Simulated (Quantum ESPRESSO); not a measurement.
# Zr (Im-3m) in Quantum ESPRESSO: a series of runs, part 2 of 3

Quantum ESPRESSO 7.5.

## (3) Phonons, vdW-DF-cx

pw.in reads:

```
&CONTROL
  calculation = 'scf'
  prefix = 'pwscf'
  outdir = './tmp'
  pseudo_dir = './pseudo'
  tprnfor = .true.
  tstress = .true.
  disk_io = 'low'
/
&SYSTEM
  ibrav = 0
  nat = 1
  ntyp = 1
  ecutwfc = 45
  ecutrho = 360
  nbnd = 12
  input_dft = 'vdw-df-cx'
  occupations = 'smearing'
  smearing = 'mv'
  degauss = 0.01469973
/
&ELECTRONS
  conv_thr = 2d-10
  electron_maxstep = 120
  mixing_beta = 0.5
/
ATOMIC_SPECIES
Zr    91.2240 zr_pbe_v1.uspp.F.UPF
CELL_PARAMETERS angstrom
  -1.8100000000    1.8100000000    1.8100000000
   1.8100000000   -1.8100000000    1.8100000000
   1.8100000000    1.8100000000   -1.8100000000
ATOMIC_POSITIONS angstrom
Zr     0.0000000000    0.0000000000    0.0000000000
K_POINTS automatic
8 8 8 0 0 0
```

relax.in reads:

```
&CONTROL
  calculation = 'vc-relax'
  prefix = 'pwscf'
  outdir = './tmp'
  pseudo_dir = './pseudo'
  tprnfor = .true.
  tstress = .true.
  disk_io = 'low'
  nstep = 40
  forc_conv_thr = 0.0001
  etot_conv_thr = 1d-06
/
&SYSTEM
  ibrav = 0
  nat = 1
  ntyp = 1
  ecutwfc = 45
  ecutrho = 360
  nbnd = 12
  input_dft = 'vdw-df-cx'
  occupations = 'smearing'
  smearing = 'mv'
  degauss = 0.01469973
/
&ELECTRONS
  conv_thr = 2d-10
  electron_maxstep = 120
  mixing_beta = 0.5
/
&IONS
  ion_dynamics = 'bfgs'
/
&CELL
  cell_dynamics = 'bfgs'
  press = 0
  press_conv_thr = 0.2
/
ATOMIC_SPECIES
Zr    91.2240 zr_pbe_v1.uspp.F.UPF
CELL_PARAMETERS angstrom
  -1.8100000000    1.8100000000    1.8100000000
   1.8100000000   -1.8100000000    1.8100000000
   1.8100000000    1.8100000000   -1.8100000000
ATOMIC_POSITIONS angstrom
Zr     0.0000000000    0.0000000000    0.0000000000
K_POINTS automatic
8 8 8 0 0 0
```

scf2.in reads:

```
&CONTROL
  calculation = 'scf'
  prefix = 'pwscf'
  outdir = './tmp'
  pseudo_dir = './pseudo'
  tprnfor = .true.
  tstress = .true.
  disk_io = 'low'
/
&SYSTEM
  ibrav = 0
  nat = 1
  ntyp = 1
  ecutwfc = 45
  ecutrho = 360
  nbnd = 12
  input_dft = 'vdw-df-cx'
  occupations = 'smearing'
  smearing = 'mv'
  degauss = 0.01469973
/
&ELECTRONS
  conv_thr = 1d-13
  electron_maxstep = 120
  mixing_beta = 0.5
  startingpot = 'file'
  startingwfc = 'file'
/
ATOMIC_SPECIES
Zr    91.2240 zr_pbe_v1.uspp.F.UPF
CELL_PARAMETERS angstrom
  -1.7655172966    1.7655172966    1.7655172966
   1.7655172966   -1.7655172966    1.7655172966
   1.7655172966    1.7655172966   -1.7655172966
ATOMIC_POSITIONS angstrom
Zr     0.0000000000    0.0000000000    0.0000000000
K_POINTS automatic
8 8 8 0 0 0
```

ph.in reads:

```
phonons of Zr
&INPUTPH
  prefix = 'pwscf'
  outdir = './tmp'
  tr2_ph = 1d-18
  fildyn = 'dyn'
  niter_ph = 90
  alpha_mix(1) = 0.4
/
0.4330127019 0.4330127019 0.4330127019
```

Potentials or basis: GBRV 1.5 PBE.

The run is started by

```bash
$ OMP_NUM_THREADS=1 pw.x -in pw.in > pw.out
$ OMP_NUM_THREADS=1 pw.x -in relax.in > relax.out
$ OMP_NUM_THREADS=1 pw.x -in scf2.in > scf2.out
$ OMP_NUM_THREADS=1 ph.x -in ph.in > ph.out
```

pw.out:

```text
This program is part of the open-source Quantum ESPRESSO suite
     for quantum simulation of materials; please cite
         "P. Giannozzi et al., J. Phys.:Condens. Matter 21 395502 (2009);
         "P. Giannozzi et al., J. Phys.:Condens. Matter 29 465901 (2017);
         "P. Giannozzi et al., J. Chem. Phys. 152 154105 (2020);
     in publications or presentations arising from this work. More details at

     IMPORTANT: XC functional enforced from input :
     Exchange-correlation= VDW-DF-CX
                           (   1   4  27   0   1   0   0)
     Any further DFT definition will be discarded
     Please, verify this is what you really want

     Message from routine setup:
     using ibrav=0 with symmetry is DISCOURAGED, use correct ibrav instead

     G-vector sticks info
     --------------------
     sticks:   dense  smooth     PW     G-vecs:    dense   smooth      PW
     Sum         941     471    173                18533     6531    1505

     Using Slab Decomposition

     bravais-lattice index     =            0
     lattice parameter (alat)  =       5.9243  a.u.
     unit-cell volume          =     160.0635 (a.u.)^3
     number of atoms/cell      =            1
     number of atomic types    =            1
     number of electrons       =        12.00
     number of Kohn-Sham states=           12
     kinetic-energy cutoff     =      45.0000  Ry
[... 118 lines left out ...]

     Starting wfcs are   13 randomized atomic wfcs

     Self-consistent Calculation

     iteration #  1     ecut=    45.00 Ry     beta= 0.50
     Davidson diagonalization with overlap
     ethr =  1.00E-02,  avg # of iterations =  3.3

     Threshold (ethr) on eigenvalues was too large:
     Diagonalizing with lowered threshold

     Davidson diagonalization with overlap
     ethr =  1.22E-04,  avg # of iterations =  2.4

     negative rho (up, down):  5.973E-02 0.000E+00
[... 58 lines left out ...]
     iteration #  8     ecut=    45.00 Ry     beta= 0.50
     Davidson diagonalization with overlap
     ethr =  1.69E-12,  avg # of iterations =  2.0

     negative rho (up, down):  6.000E-02 0.000E+00

     End of self-consistent calculation

          k = 0.0000 0.0000 0.0000 (   791 PWs)   bands (ev):

   -34.9441 -12.5169 -12.5169 -12.5169   8.1531  14.5719  14.5719  14.5719
    16.9997  16.9997  25.7856  25.7856
[... 13 lines left out ...]
   -34.8233 -13.3087 -12.7677 -12.5227  10.6861  13.0357  14.2110  16.9297
    17.4264  18.4278  24.2086  24.6974

          k =-0.4330-0.4330 0.0000 (   814 PWs)   bands (ev):

   -34.8022 -13.4357 -12.8094 -12.5238  10.7453  12.8296  15.0333  16.9772
    17.6330  19.6389  23.4198  23.4781

          k = 0.2165 0.1083 0.1083 (   819 PWs)   bands (ev):
[... 116 lines left out ...]
   -34.7011 -13.1507 -13.1507 -13.1507  11.0130  11.0130  18.9853  18.9853
    18.9853  20.7586  20.7586  20.7586

     the Fermi energy is    13.4726 ev

!    total energy              =     -99.11124180 Ry
     estimated scf accuracy    <          7.6E-12 Ry
     smearing contrib. (-TS)   =      -0.00018405 Ry
     internal energy E=F+TS    =     -99.11105775 Ry

     The total energy is F=E-TS. E is the sum of the following terms:
     one-electron contribution =     -18.55292978 Ry
     hartree contribution      =      13.75938980 Ry
     xc contribution           =     -17.71113254 Ry
     ewald contribution        =     -76.60638524 Ry

     convergence has been achieved in   8 iterations

     negative rho (up, down):  6.000E-02 0.000E+00

     Forces acting on atoms (cartesian axes, Ry/au):

     atom    1 type  1   force =     0.00000000    0.00000000    0.00000000

     Total force =     0.000000     Total SCF correction =     0.000000

     Computing stress (Cartesian axis) and pressure

     negative rho (up, down):  6.000E-02 0.000E+00
          total   stress  (Ry/bohr**3)                   (kbar)     P=      -63.72
  -0.00043317  -0.00000000  -0.00000000          -63.72       -0.00       -0.00
  -0.00000000  -0.00043317  -0.00000000           -0.00      -63.72       -0.00
  -0.00000000  -0.00000000  -0.00043317           -0.00       -0.00      -63.72

=------------------------------------------------------------------------------=
   JOB DONE.
=------------------------------------------------------------------------------=
```

Wall time 5.4 min (1 thread of Arm Neoverse V1, shared host); peak memory 0.13 GiB.

Results:

* Free energy: -1348.5129 eV
* Relaxed volume: 22.01 Å³/atom
* Relaxed cell: a = 3.058 Å, b = 3.058 Å, c = 3.058 Å, α = 109.47°, β = 109.47°, γ = 109.47°
* Space group after relaxing (to 0.05 Å): Im-3m (No. 229)
* Pressure after relaxing: 0.0 GPa
* Band gap on the k mesh: none (metal or under the smearing width)
* Highest phonon frequency at the q point run: -28 cm⁻¹
* Most unstable mode: 28i cm⁻¹

The path:
```tsv
step	energy change (eV)	largest force (eV/Å)	pressure (GPa)	volume (Å³)
1	0.0000	0.0000	-6.37	23.72
2	-0.0243	0.0000	-3.79	22.96
3	-0.0357	0.0000	0.38	21.93
4	-0.0358	0.0000	-0.01	22.02
5	-0.0358	0.0000	0.00	22.01
```

Final structure:
```
Zr
1.0
    -1.76552    1.76552    1.76552
     1.76552   -1.76552    1.76552
     1.76552    1.76552   -1.76552
Zr
1
Direct
  0.00000 0.00000 0.00000
```

Phonon frequencies in cm⁻¹ (negative: imaginary):
```tsv
q point	frequencies
(0.250, 0.250, 0.250)	-28 -28 -28
```

Phonon modes at q = (0.250, 0.250, 0.250) in reciprocal lattice units:
| mode | symmetry | cm⁻¹ |
| --- | --- | --- |
| 1 | T_2 | -28 |
| 2 | T_2 | -28 |
| 3 | T_2 | -28 |

Caveat: the mesh is thin for the phonons of a metal; the potentials were made for another functional, which shifts forces and pressure; some modes are imaginary.

## (4) Phonons, PBE

Changes to pw.in since step 3:

```diff
@@ -16,3 +16,2 @@
   nbnd = 12
-  input_dft = 'vdw-df-cx'
   occupations = 'smearing'
@@ -35,2 +34,2 @@
 K_POINTS automatic
-8 8 8 0 0 0
+10 10 10 0 0 0
```

Changes to relax.in since step 3:

```diff
@@ -19,3 +19,2 @@
   nbnd = 12
-  input_dft = 'vdw-df-cx'
   occupations = 'smearing'
@@ -46,2 +45,2 @@
 K_POINTS automatic
-8 8 8 0 0 0
+10 10 10 0 0 0
```

Changes to scf2.in since step 3:

```diff
@@ -16,3 +16,2 @@
   nbnd = 12
-  input_dft = 'vdw-df-cx'
   occupations = 'smearing'
@@ -31,5 +30,5 @@
 CELL_PARAMETERS angstrom
-  -1.7655172966    1.7655172966    1.7655172966
-   1.7655172966   -1.7655172966    1.7655172966
-   1.7655172966    1.7655172966   -1.7655172966
+  -1.7837466126    1.7837466126    1.7837466126
+   1.7837466126   -1.7837466126    1.7837466126
+   1.7837466126    1.7837466126   -1.7837466126
 ATOMIC_POSITIONS angstrom
@@ -37,2 +36,2 @@
 K_POINTS automatic
-8 8 8 0 0 0
+10 10 10 0 0 0
```

ph.in is that of step 3.

Potentials or basis: GBRV 1.5 PBE.

The run is started by

```bash
$ OMP_NUM_THREADS=1 pw.x -in pw.in > pw.out
$ OMP_NUM_THREADS=1 pw.x -in relax.in > relax.out
$ OMP_NUM_THREADS=1 pw.x -in scf2.in > scf2.out
$ OMP_NUM_THREADS=1 ph.x -in ph.in > ph.out
```

pw.out:

```text
This program is part of the open-source Quantum ESPRESSO suite
     for quantum simulation of materials; please cite
[... 9 lines left out ...]
     --------------------
     sticks:   dense  smooth     PW     G-vecs:    dense   smooth      PW
     Sum         941     471    173                18533     6531    1505

     Using Slab Decomposition

     bravais-lattice index     =            0
     lattice parameter (alat)  =       5.9243  a.u.
     unit-cell volume          =     160.0635 (a.u.)^3
     number of atoms/cell      =            1
     number of atomic types    =            1
     number of electrons       =        12.00
     number of Kohn-Sham states=           12
     kinetic-energy cutoff     =      45.0000  Ry
     charge density cutoff     =     360.0000  Ry
     scf convergence threshold =      2.0E-10
     mixing beta               =       0.5000
     number of iterations used =            8  plain     mixing
     Exchange-correlation= SLA  PW   PBE  PBE
                           (   1   4   3   4   0   0   0)

     celldm(1)=   5.924314  celldm(2)=   0.000000  celldm(3)=   0.000000
     celldm(4)=   0.000000  celldm(5)=   0.000000  celldm(6)=   0.000000

     crystal axes: (cart. coord. in units of alat)
               a(1) = (  -0.577350   0.577350   0.577350 )
               a(2) = (   0.577350  -0.577350   0.577350 )
               a(3) = (   0.577350   0.577350  -0.577350 )

     reciprocal axes: (cart. coord. in units 2 pi/alat)
               b(1) = ( -0.000000  0.866025  0.866025 )
               b(2) = (  0.866025 -0.000000  0.866025 )
               b(3) = (  0.866025  0.866025  0.000000 )

     PseudoPot. # 1 for Zr read from file:
     zr_pbe_v1.uspp.F.UPF
     Pseudo is Ultrasoft + core correction, Zval = 12.0
     Generated by new atomic code, or converted to UPF format
     Using radial grid of  887 points,  6 beta functions with:
                l(1) =   0
                l(2) =   0
                l(3) =   1
                l(4) =   1
                l(5) =   2
                l(6) =   2
     Q(r) pseudized with  6 coefficients,  rinner =    1.200   1.200   1.200
                                                       1.200   1.200

     atomic species   valence    mass     pseudopotential
     Zr               12.00    91.22400     Zr( 1.00)

     48 Sym. Ops., with inversion, found

   Cartesian axes

     site n.     atom                  positions (alat units)
         1        Zr     tau(   1) = (   0.0000000   0.0000000   0.0000000  )

     number of k points=    47  Marzari-Vanderbilt smearing, width (Ry)=  0.0147
                       cart. coord. in units 2pi/alat
        k(    1) = (   0.0000000   0.0000000   0.0000000), wk =   0.0020000
        k(    2) = (   0.0866025   0.0866025   0.0000000), wk =   0.0240000
        k(    3) = (   0.1732051   0.1732051   0.0000000), wk =   0.0240000
        k(    4) = (   0.2598076   0.2598076   0.0000000), wk =   0.0240000
        k(    5) = (   0.3464102   0.3464102   0.0000000), wk =   0.0240000
        k(    6) = (  -0.4330127  -0.4330127   0.0000000), wk =   0.0120000
[... 39 lines left out ...]
        k(   46) = (  -0.8660254  -0.0866025  -0.0866025), wk =   0.0240000
        k(   47) = (  -0.8660254  -0.8660254  -0.8660254), wk =   0.0020000

     Dense  grid:    18533 G-vectors     FFT dimensions: (  36,  36,  36)

     Smooth grid:     6531 G-vectors     FFT dimensions: (  25,  25,  25)

     Initial potential from superposition of free atoms

     starting charge      11.9979, renormalised to      12.0000

     negative rho (up, down):  5.985E-02 0.000E+00
     Starting wfcs are   13 randomized atomic wfcs

     Self-consistent Calculation

     iteration #  1     ecut=    45.00 Ry     beta= 0.50
     Davidson diagonalization with overlap
     ethr =  1.00E-02,  avg # of iterations =  3.7

     Threshold (ethr) on eigenvalues was too large:
     Diagonalizing with lowered threshold

     Davidson diagonalization with overlap
     ethr =  1.02E-04,  avg # of iterations =  2.6

     negative rho (up, down):  5.996E-02 0.000E+00

     total energy              =     -99.14462494 Ry
     estimated scf accuracy    <       0.01310908 Ry

     iteration #  2     ecut=    45.00 Ry     beta= 0.50
     Davidson diagonalization with overlap
     ethr =  1.09E-04,  avg # of iterations =  1.9
[... 51 lines left out ...]
     iteration #  8     ecut=    45.00 Ry     beta= 0.50
     Davidson diagonalization with overlap
     ethr =  1.72E-12,  avg # of iterations =  2.0

     negative rho (up, down):  6.045E-02 0.000E+00

     End of self-consistent calculation

          k = 0.0000 0.0000 0.0000 (   791 PWs)   bands (ev):

   -34.9550 -12.4997 -12.4997 -12.4997   8.2426  14.6906  14.6906  14.6906
    17.1098  17.1098  25.8848  25.8848

          k = 0.0866 0.0866 0.0000 (   817 PWs)   bands (ev):

   -34.9419 -12.5920 -12.5281 -12.5003   8.5711  14.4771  14.6053  15.0101
    16.8164  17.1107  26.1478  26.4765
[... 218 lines left out ...]
   -34.7248 -13.1535 -13.0948 -13.0695  11.3158  11.3595  17.6145  17.6832
    19.1479  20.7816  21.7317  22.2925

          k =-0.8660-0.8660-0.8660 (   856 PWs)   bands (ev):

   -34.7151 -13.1259 -13.1259 -13.1259  11.1222  11.1222  19.0901  19.0901
    19.0901  20.8316  20.8316  20.8316

     the Fermi energy is    13.5953 ev

!    total energy              =     -99.14643668 Ry
     estimated scf accuracy    <          1.8E-11 Ry
     smearing contrib. (-TS)   =       0.00018812 Ry
     internal energy E=F+TS    =     -99.14662479 Ry

     The total energy is F=E-TS. E is the sum of the following terms:
     one-electron contribution =     -18.59440346 Ry
     hartree contribution      =      13.81499240 Ry
     xc contribution           =     -17.76082849 Ry
     ewald contribution        =     -76.60638524 Ry

     convergence has been achieved in   8 iterations

     negative rho (up, down):  6.045E-02 0.000E+00

     Forces acting on atoms (cartesian axes, Ry/au):

     atom    1 type  1   force =     0.00000000    0.00000000    0.00000000

     Total force =     0.000000     Total SCF correction =     0.000000

     Computing stress (Cartesian axis) and pressure

     negative rho (up, down):  6.045E-02 0.000E+00
          total   stress  (Ry/bohr**3)                   (kbar)     P=      -36.29
  -0.00024667   0.00000000   0.00000000          -36.29        0.00        0.00
   0.00000000  -0.00024667   0.00000000            0.00      -36.29        0.00
   0.00000000   0.00000000  -0.00024667            0.00        0.00      -36.29

=------------------------------------------------------------------------------=
   JOB DONE.
=------------------------------------------------------------------------------=
```

relax.out:

```text
This program is part of the open-source Quantum ESPRESSO suite
     for quantum simulation of materials; please cite
[... 9 lines left out ...]
     --------------------
     sticks:   dense  smooth     PW     G-vecs:    dense   smooth      PW
     Sum         941     471    173                18533     6531    1505
[... 1995 lines left out ...]
  -0.00000036  -0.00000000  -0.00000000           -0.05       -0.00       -0.00
  -0.00000000  -0.00000036  -0.00000000           -0.00       -0.05       -0.00
  -0.00000000  -0.00000000  -0.00000036           -0.00       -0.00       -0.05

=------------------------------------------------------------------------------=
   JOB DONE.
=------------------------------------------------------------------------------=
```

It took 1.8 min on 1 thread of Arm Neoverse V1, shared host; peak memory 0.1 GiB.

What came out:

```yaml
Free_energy: -1348.9679 eV
Relaxed_volume: 22.70 Å³/atom
Relaxed_cell: a = 3.090 Å, b = 3.090 Å, c = 3.090 Å, α = 109.47°, β = 109.47°, γ = 109.47°
Space_group_after_relaxing_to_0.05_Å: Im-3m (No. 229)
Pressure_after_relaxing: 0.0 GPa
Band_gap_on_the_k_mesh: none (metal or under the smearing width)
Highest_phonon_frequency_at_the_q_point_run: 117 cm⁻¹
```

Step by step:
```csv
step,energy change (eV),largest force (eV/Å),pressure (GPa),volume (Å³)
1,0.0000,0.0000,-3.63,23.72
2,-0.0079,0.0000,-2.15,23.28
3,-0.0119,0.0000,0.11,22.67
4,-0.0119,0.0000,0.00,22.70
```

Final structure:
```cif
data_structure
_symmetry_space_group_name_H-M 'P 1'
_symmetry_Int_Tables_number 1
_cell_length_a 3.0895
_cell_length_b 3.0895
_cell_length_c 3.0895
_cell_angle_alpha 109.471
_cell_angle_beta 109.471
_cell_angle_gamma 109.471
_cell_volume 22.70
loop_
_atom_site_label
_atom_site_type_symbol
_atom_site_fract_x
_atom_site_fract_y
_atom_site_fract_z
_atom_site_occupancy
Zr1 Zr 0.00000 0.00000 0.00000 1
```

Phonon frequencies in cm⁻¹ (negative: imaginary):
| q point | frequencies |
| --- | --- |
| (0.250, 0.250, 0.250) | 117 117 117 |

Phonon modes at q = (0.250, 0.250, 0.250) in reciprocal lattice units:
| mode | symmetry | cm⁻¹ |
| --- | --- | --- |
| 1 | T_2 | 117 |
| 2 | T_2 | 117 |
| 3 | T_2 | 117 |

Caveat: the q point doesn't lie on the k mesh, which can shift a metal's frequencies strongly unless the mesh is converged.

(Part 2 of 3 ends here.)
